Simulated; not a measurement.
NbC (Niobocarbide): density of states with B3LYP

NbC (Niobocarbide):

```
Nb C
1.0
     0.00000    2.14133    2.14133
     2.14133    0.00000    2.14133
     2.14133    2.14133    0.00000
Nb C
1 1
Cartesian
  0.0000 0.0000 0.0000
  2.1413 2.1413 2.1413
```

The cell isn't the ideal one: volume scaled by 0.88.

```json
{"Program": "unnamed code", "Task": "density of states", "Functional": "B3LYP", "Potentials or basis": "built-in PAW polarizable", "Cutoff": "420 eV (not typed: the program's choice for these potentials)", "k mesh": "6 × 6 × 6", "Occupations": "methfessel-paxton, width 0.1 eV", "Spin": "no spin polarisation"}
```

The pressure is 60.5 GPa. The band gap on the k mesh is none (metal or under the smearing width) and the density of states at the Fermi level is 0.44 states/eV per cell.

Levels at points of the mesh, in eV from the Fermi level:
```csv
k point,band 7,band 8,band 9,band 10,band 11,band 12
"(0.00, 0.00, 0.00)",-1.90,-1.90,-0.74,-0.74,-0.74,0.94
"(0.00, 0.00, -0.50)",-6.85,-6.85,3.43,3.43,5.26,7.18
"(0.00, -0.50, -0.50)",-4.61,-1.92,-1.92,3.10,4.84,4.84
```

States per cell in windows of 1 eV (zero at the Fermi level; states under -8 eV left out):
```csv
from (eV),total
-8.0,0.85
-7.0,1.19
-6.0,2.56
-5.0,0.71
-4.0,0.30
-3.0,0.12
-2.0,0.37
-1.0,0.44
0.0,0.51
1.0,0.83
2.0,0.88
3.0,1.43
4.0,1.70
5.0,0.54
6.0,0.46
7.0,0.61
```

Run time: 14 s on 1 thread of Arm Neoverse V1, with other jobs on the host, peak memory 0.69 GiB.

Caveat: the k mesh is coarse (spacing up to 0.42 Å⁻¹), so the values aren't converged, least of all with exact exchange; the PAW data sets come from PBE, with cores solved anew for the run's functional, which leaves a small shift of forces and pressure; the thresholds are loose for stress.
